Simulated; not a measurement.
The system is TiS.

```
Ti S
1.0
     3.26717    0.00000    0.00000
    -1.63359    2.82945    0.00000
     0.00000    0.00000    3.21706
Ti S
1 1
Cartesian
  1.6336 0.9432 0.0000
  0.0000 0.0000 1.6085
```

The cell comes from a database or a generator and needn't be the stable form of this composition.

Base run:

```yaml
Program: an electronic-structure code
Functional: PBEsol
Potentials_or_basis: all-electron LAPW, scalar-relativistic
Cutoff: 244 eV (chosen from the basis error)
Basis_error_allowed: 0.001 eV/atom
k_mesh: 9 × 9 × 8
Occupations: fermi-dirac, width 0.05 eV
Spin: no spin polarisation
```

Its results: pressure -5.5 GPa.

**Question.** The run is repeated on the same cell with these changes: functional from PBEsol to LDA. What comes out?

**Answer.** Pressure -9.1 GPa.

LDA binds more tightly than PBEsol, so the same cell stands under less pressure.

Wall-clock times with 2 atoms in the input: LDA band structure, 18 s; PBEsol band structure, 19 s. They ran on one thread of Arm Neoverse V1. This isn't a like-for-like benchmark. The hosts were shared, and the program was a development build.
